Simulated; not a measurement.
## SrTl: course of a relaxation

Method: DFT PBE, scalar-relativistic, plane waves, PAW. (420 eV cutoff, 12×12×12 k-mesh, Gaussian smearing of 0.10 eV, no spin polarisation)

What was changed: relaxed at 20 GPa.

Spin–orbit coupling is left out, which can shift energies with elements as heavy as these.

Other phases may be more stable at this pressure.

Input:

```yaml
crystal:
  lattice:
    - [3.7071377085, 0.0, 0.0]
    - [0.0, 3.7071377085, 0.0]
    - [0.0, 0.0, 3.7071377085]
  atoms:
    - { symbol: Sr, position: [0.0, 0.0, 0.0] }
    - { symbol: Tl, position: [0.5, 0.5, 0.5] }
basis:
  ecutwfc: 420
kpoints:
  mp_grid: { grid: [12, 12, 12] }
hamiltonian:
  xc: pbe
scf:
  occupations: { method: gaussian, width: 0.1 }
output:
  forces: true
  stress: true
  eigenvalues: true
relax:
  adjacent_minimum: "off"
  f_tol: 0.008
  max_steps: 50
  cell: { stress_tol: 0.08, p_target: 20.0 }
```

F is the free energy. Steps run on the plane waves of an earlier cell, but the last one, and at times one on the way, on a freshly chosen basis, so a repeated geometry can differ a little in energy. The relaxation lowers the enthalpy F + PV at the target pressure, so F itself can rise.

At step 2 F + PV rises: a step can overshoot before the optimiser corrects it.

Steps:

```tsv
step	F − F(1) (eV)	largest force component (eV/Å)	V (Å³/atom)	P (GPa)
1	0.0000	0.000	25.473	16.31
2	0.5419	0.000	23.369	25.63
3	0.1964	0.000	24.597	19.75
4	0.2118	0.000	24.535	20.01
5	0.2122	0.000	24.535	20.01
```

Relaxed structure:

```
CELL_PARAMETERS angstrom
3.66104 0.00000 0.00000
0.00000 3.66104 0.00000
0.00000 0.00000 3.66104
ATOMIC_POSITIONS crystal
Sr 0.00000 0.00000 0.00000
Tl 0.50000 0.50000 0.50000
```

It takes space group Pm-3m (No. 221, cubic). Conventional cell: a = 3.661 Å, b = 3.661 Å, c = 3.661 Å, α = 90.00°, β = 90.00°, γ = 90.00°. Sr (site symmetry m-3m) is surrounded by 8 Tl at 3.17 Å. Around Tl (site symmetry m-3m) lie 8 Sr at 3.17 Å.

The run converged. The run took of the order of 26 core-seconds.